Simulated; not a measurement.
Runs of the program on Zr. Symmetry: Im-3m, No. 229, cubic system. The conventional cell has a = 3.620 Å, b = 3.620 Å, c = 3.620 Å, α = 90.00°, β = 90.00°, γ = 90.00°. Zr (site symmetry m-3m) is surrounded by 8 Zr at 3.14 Å. This isn't the form of Zr at room conditions, which is hcp.

```csv
task,level,spin,k mesh,points for each segment of the path,atoms under strain,mesh quality,gap on the mesh (eV),pressure (GPa)
band structure,PBE,off,10 × 10 × 10,14,-,not flagged,none,-3.4
single point,PBE,off,18 × 18 × 18,-,-,not flagged,none,-3.2
elastic constants,PBEsol,off,9 × 9 × 9,-,relaxed,not flagged,none,(b)
single point,PBE,off,4 × 4 × 4,-,-,coarse,none,(a)
band structure,BLYP,off,10 × 10 × 10,14,-,not flagged,none,-0.6
```

Alike in all rows: potentials or basis built-in PAW; cell as given; cutoff (eV) 420; smearing fermi-dirac 0.05 eV.

Q: Fill in the values left out.

A: (a) -2.0; (b) -7.1.

Caveats: some runs use coarse meshes; the PAW data sets come from PBE, with cores solved anew for the run's functional, which leaves a small shift of forces and pressure (some runs); the cell is more than 3 GPa from zero pressure, which shifts response properties (some runs); the elastic tensor has a negative eigenvalue, so either the cell is unstable as it stands or the mesh is too thin (some runs).

A k mesh can miss the band edges, and the runs leave out spin-orbit coupling on Zr.

A gap of «none» marks a metal or a gap under the smearing width.

Wall-clock times: PBE single point (2 runs), 0.36 to 1.4 s each; PBE band structure, 0.98 s; BLYP band structure, 1 s; PBEsol elastic-constant run, 3.9 s. They ran on 2 threads of Arm Neoverse V1. Launch command: `dft run input.yaml --threads 2 --pin off --max-ram 5632MiB --backend cpu --events-out ev --progress --plain --runs-dir out`. Each time covers all that its run computed. The hosts were shared, so the times are rough. The program was a development build.
